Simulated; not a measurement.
**InP: opening a crack plane**

InP, F-43m, a = 5.907 Å. The program: r2SCAN, PAW, 500 eV, Γ-centred 7×7×3 mesh on 6 atoms, Gaussian smearing 0.05 eV; no spin polarisation. One cut on (1-11) per cell of 6 atoms is opened rigidly by x, between planes of P and In that stand 2.56 Å apart; y is the energy per area (15.110 Å², 1 eV/Å² = 16.02 J/m²).

```
x (Å) y (J/m²)
 0.00     0.000
 0.25     0.168
 0.50     0.505
 0.75     0.876
 1.00     1.221
 1.50     1.765
 2.00         ?
 3.00     2.378
 4.50     2.460
 6.00     2.483
```

**Question.** Fit the universal binding curve y = W[1 − (1 + x/l) e^(−x/l)] to the other rows, give the peak stress, and predict the missing value.

**Answer.** Least squares gives W = 2.48 J/m² and l = 0.602 Å. The stress dy/dx peaks at x = l with W/(e l) = 15.2 GPa, for rigid faces. At x = 2.00: x/l = 3.322, y = 2.093 J/m². The run gave 2.100 J/m², so the fit is 0.007 J/m² too low, within twice the rms miss on the fitted rows (0.004 J/m²).

Cost: 12 runs of about 5.8 core-minutes in all, on Intel Xeon Platinum 8175M (Skylake/Cascade Lake) (shared hosts).

The cut runs through the widely spaced pair of (111)-type planes, where each surface cell loses a single In–P bond standing normal to the plane. Opening therefore stretches that bond directly, and the energy climbs steeply before levelling off as the overlap of the sp³ hybrids dies away. Most of the work is done by 3.00 Å, which is why a curve with one energy and one length describes the separation so well.

The far tail fits less neatly: the energy still rises from 2.460 to 2.483 J/m² over the last step, where the fitted curve is almost flat. This suggests a slower contribution than orbital overlap, possibly electrostatic, since the cut leaves one In-terminated and one P-terminated face with a dipole between them. W is the cost of both faces together and can't be divided into separate surface energies. Nor does it make this the preferred crack plane, as zinc-blende III–V crystals normally cleave on the nonpolar {110} planes.
